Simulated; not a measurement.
CsH: what symmetry allows forces and stress to be

```yaml
crystal:
  lattice:
    - [3.76297, 0.15274, -0.15274]
    - [0.15274, 3.76297, 0.15274]
    - [-0.15274, 0.15274, 3.76297]
  atoms:
    - { symbol: Cs, position: [0.02268, 0.97732, 0.02268] }
    - { symbol: H, position: [0.47732, 0.52268, 0.47732] }
```

Theory: DFT PBE, scalar-relativistic, plane waves, PAW.

Cutoff 420 eV; k points 8×8×8 on the computed 2-atom cell (Γ-centred); Gaussian smearing, width 0.02 eV; no spin polarisation.

This distorted cell has space group R3m, with 6 operations.

Without a calculation: in which directions can each atom feel a force?

A force must be left unchanged by every operation that keeps its atom in place, so it lies in the space that those operations leave fixed. Atoms that the group maps onto each other feel forces of one size.
```csv
atom,site symmetry,operations at the site,equivalent to atom,allowed force (Cartesian)
Cs1,3m,6,1,"along (-0.58, 0.58, -0.58)"
H2,3m,6,2,"along (-0.58, 0.58, -0.58)"
```

That leaves 2 independent force components of 6, tied by 1 condition that the forces sum to zero, so 1 remains. A relaxation in this cell that keeps the symmetry moves the atoms in these directions alone.

And the stress tensor?

It must be invariant under the point group, which leaves 2 independent components: xx = yy, xx = zz, yy = zz, yz = xy. Further linear relations between components hold in this frame.

Do the computed values obey this?

Yes. Forces (eV/Å):
```
Cs1 -0.212  0.212 -0.212
H2   0.212 -0.212  0.212
```

Stress (GPa, compression positive, xx yy zz yz xz xy): 1.81 1.81 1.81 -1.20 1.20 -1.20. The program imposes the same operations on density, forces and stress, so this confirms the analysis and is no independent test of the calculation.

This CsCl-type form isn't the usual stable structure of the compound.

Cost: the PBE single point behind this (2 atoms in its input) took 9 s of wall time on one thread (processor not recorded). Command: `dft run input.yaml --threads 1 --pin off --max-ram 1331MiB --backend cpu --events-out ev --progress --plain --runs-dir out`. The program was a development build.
